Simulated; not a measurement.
The system is IrO2.

```
Ir O
1.0
     4.90337    0.00000    0.00000
     0.00000    4.90337    0.00000
     0.00000    0.00000    4.90337
Ir O
4 8
Cartesian
  0.0000 0.0000 0.0000
  0.0000 2.4517 2.4517
  2.4517 0.0000 2.4517
  2.4517 2.4517 0.0000
  1.7155 1.7155 1.7155
  3.1879 4.1672 0.7362
  0.7362 3.1879 4.1672
  4.1672 0.7362 3.1879
  3.1879 3.1879 3.1879
  1.7155 0.7362 4.1672
  4.1672 1.7155 0.7362
  0.7362 4.1672 1.7155
```

Measurements of this composition are mostly on another form, of space group No. 136.

```yaml
Program: an electronic-structure code
Task: relaxation of cell and atoms
Functional: LDA
Potentials_or_basis: built-in PAW
Cutoff: "420 eV (not typed: the program's choice for these potentials)"
k_mesh: 6 × 6 × 6
Occupations: fermi-dirac, width 0.05 eV
Spin: no spin polarisation
```

At the start: volume 9.82 Å³/atom.

Problem. Where does the relaxation end?

Solution. It ends after 7 steps and the volume is 9.37 Å³/atom (-4.6 %); space group Pa-3 (No. 205, to 0.05 Å).

The path:
```tsv
step	energy change (eV)	largest force (eV/Å)	volume (Å³)
1	0.0000	0.1187	117.89
2	-0.3067	0.0333	112.23
3	-0.3058	0.0039	112.60
4	-0.3060	0.0000	112.58
5	-0.2751	0.0002	112.58
6	-0.2764	0.0000	112.44
7	-0.2755	0.0001	112.44
```

Final structure:
```
Ir O
1.0
     4.82659    0.00000    0.00000
     0.00000    4.82659    0.00000
     0.00000    0.00000    4.82659
Ir O
4 8
Direct
  0.00000 0.00000 0.00000
  0.00000 0.50000 0.50000
  0.50000 0.00000 0.50000
  0.50000 0.50000 0.00000
  0.34951 0.34951 0.34951
  0.65049 0.84951 0.15049
  0.15049 0.65049 0.84951
  0.84951 0.15049 0.65049
  0.65049 0.65049 0.65049
  0.34951 0.15049 0.84951
  0.84951 0.34951 0.15049
  0.15049 0.84951 0.34951
```

Caveat: the plane-wave basis is chosen anew once the cell has moved, so the energies of steps on either side of that aren't comparable; the pressure holds a Pulay correction of +1.2 GPa for the finite cutoff; the PAW data sets come from PBE, with cores solved anew for the run's functional, which leaves a small shift of forces and pressure.

Cost: a run of the LDA cell relaxation behind this (12 atoms in its input) needed 23 s (wall time) on 4 threads of Arm Neoverse V2, with a peak memory of 0.56 GiB. Command: `dft run input.yaml --threads 4 --pin off --max-ram 11264MiB --backend cpu --events-out ev --progress --plain --runs-dir out`. The host was shared, so the time is rough. The program was a development build.
